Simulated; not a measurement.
TiPd:

```
Pd Ti
1.0
     2.81471    0.00000    0.00000
     0.00000    2.81471    0.00000
     0.00000    0.00000    3.86576
Pd Ti
1 1
Direct
  0.50000 0.50000 0.50000
  0.00000 0.00000 0.00000
```

The cell comes from a database or a generator and needn't be the stable form of this composition.

* Program: an electronic-structure code
* Task: relaxation of cell and atoms
* Functional: PBEsol
* Potentials or basis: built-in PAW
* Cutoff: 420 eV (not typed: the program's choice for these potentials)
* k mesh: 9 × 9 × 7
* Occupations: fermi-dirac, width 0.05 eV
* Spin: no spin polarisation

At the start: volume 15.31 Å³/atom.

Question: Where does the relaxation end?

Answer: It ends after 5 steps and the volume is 14.95 Å³/atom (-2.3 %); space group P4/mmm (No. 123, to 0.05 Å).

The path:
```tsv
step	energy change (eV)	largest force (eV/Å)	volume (Å³)
1	0.0000	0.0000	30.63
2	-0.0026	0.0000	29.31
3	-0.0095	0.0000	29.93
4	-0.0095	0.0000	29.91
5	-0.0094	0.0000	29.91
```

Final structure:
```cif
data_structure
_symmetry_space_group_name_H-M 'P 1'
_symmetry_Int_Tables_number 1
_cell_length_a 2.7965
_cell_length_b 2.7965
_cell_length_c 3.8245
_cell_angle_alpha 90.000
_cell_angle_beta 90.000
_cell_angle_gamma 90.000
_cell_volume 29.91
loop_
_atom_site_label
_atom_site_type_symbol
_atom_site_fract_x
_atom_site_fract_y
_atom_site_fract_z
_atom_site_occupancy
Pd1 Pd 0.50000 0.50000 0.50000 1
Ti1 Ti 0.00000 0.00000 0.00000 1
```

Caveat: the plane-wave basis is chosen anew once the cell has moved, so the energies of steps on either side of that aren't comparable; the PAW data sets come from PBE, with cores solved anew for the run's functional, which leaves a small shift of forces and pressure.

Timing: the PBEsol cell relaxation behind this (2 atoms in its input) took 3.8 s (wall time) on 2 threads of Intel Xeon 6975P-C (Granite Rapids), with a peak memory of 0.37 GiB. Launch command: `dft run input.yaml --threads 2 --pin off --max-ram 5632MiB --backend cpu --events-out ev --progress --plain --runs-dir out`. The host was shared, so the time is rough. The program was a development build.
